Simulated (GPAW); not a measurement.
# SnO2 (Cassiterite): relaxation of cell and atoms with r2SCAN+D3(BJ)

Crystal: SnO2 (Cassiterite).

```
CELL_PARAMETERS angstrom
4.73800 0.00000 0.00000
0.00000 4.73800 0.00000
0.00000 0.00000 3.18650
ATOMIC_POSITIONS crystal
Sn 0.50000 0.50000 0.50000
Sn 0.00000 0.00000 0.00000
O 0.80710 0.19290 0.50000
O 0.19290 0.80710 0.50000
O 0.30710 0.30710 0.00000
O 0.69290 0.69290 0.00000
```

| Item | Value |
| --- | --- |
| Program | GPAW 26.7.0 |
| Task | relaxation of cell and atoms |
| Functional | r2SCAN |
| Dispersion | D3(BJ) |
| Potentials or basis | GPAW PAW data sets (gpaw-data 1.2.1) |
| Cutoff | 800 eV |
| Basis | pw |
| k mesh | 4 × 4 × 5 |
| Occupations | fermi-dirac, width 0.05 eV |
| Spin | no spin polarisation |
| Target pressure | 2 GPa |
| Maxiter | 150 |
| Optimizer | BFGS |
| Fmax | 0.02 eV/Å |
| Max steps | 60 |
| Target pressure | 2 GPa |

```yaml
Relaxed_volume: 11.81 Å³/atom
Relaxed_cell: a = 4.719 Å, b = 4.719 Å, c = 3.183 Å, α = 90.00°, β = 90.00°, γ = 90.00°
Space_group_after_relaxing_to_0.05_Å: P4_2/mnm (No. 136)
Energy_change_on_relaxing_the_enthalpy_is_what_falls: +0.1 meV/atom
Ionic_steps: 9
Pressure_after_relaxing: 2.0 GPa
Largest_force_after_relaxing: 0.016 eV/Å
Band_gap_on_the_k_mesh: 2.10 eV, direct
Dispersion_energy_per_atom: -0.106 eV
```

Forces in eV/Å, atoms in the order of the input:
```
Sn   0.000  0.000  0.000
Sn   0.000  0.000  0.000
O   -0.011  0.011  0.000
O    0.011 -0.011  0.000
O   -0.011 -0.011  0.000
O    0.011  0.011  0.000
```

Stress tensor (GPa, compression positive):
```
1.98 0.00 0.00
0.00 1.98 0.00
0.00 0.00 2.15
```

Step by step:
```
step  energy change (eV)  largest force (eV/Å)  pressure (GPa)  volume (Å³)
   1              0.0000                0.2136            0.38        71.53
   2             -0.0020                0.1454            0.45        71.47
   3             -0.0027                0.0382            0.89        71.24
   4             -0.0022                0.0415            1.08        71.18
   5              0.0008                0.0138            2.02        70.88
   6              0.0009                0.0023            2.05        70.88
   7              0.0009                0.0062            2.05        70.88
   8              0.0008                0.0149            2.05        70.87
   9              0.0009                0.0160            2.03        70.87
```

Final structure:
```xyz
6
Lattice="4.7190 0.0000 0.0000 0.0000 4.7190 0.0000 0.0000 0.0000 3.1825" Properties=species:S:1:pos:R:3 pbc="T T T"
Sn    2.3595    2.3595    1.5913
Sn    0.0000    0.0000    0.0000
O     3.8020    0.9170    1.5913
O     0.9170    3.8020    1.5913
O     1.4425    1.4425    0.0000
O     3.2765    3.2765    0.0000
```

Levels at points of the mesh, in eV from the valence-band top:
```csv
k point,band 23,band 24,band 25,band 26,band 27,band 28,band 29,band 30
"(0.00, 0.00, 0.00)",-1.19,-0.78,-0.78,0.00,2.10,7.06,7.20,7.20
"(0.50, 0.00, 0.00)",-1.14,-1.14,-0.62,-0.62,5.29,5.29,7.96,7.96
"(0.50, 0.50, 0.00)",-1.27,-1.27,-0.93,-0.93,5.75,5.75,8.41,8.41
```

It took 25 min on 1 thread of Arm Neoverse V1, on a shared host, peak memory 1.4 GiB.

Caveat: the k mesh is coarse; the real-space grid changes only in steps as the cell moves; the PAW data sets were made with another functional, which shifts forces and pressure a little; spin-orbit coupling is left out, which moves the levels of the heavy elements. r2SCAN opens gaps a little over a GGA but as a rule still falls short of measured ones.
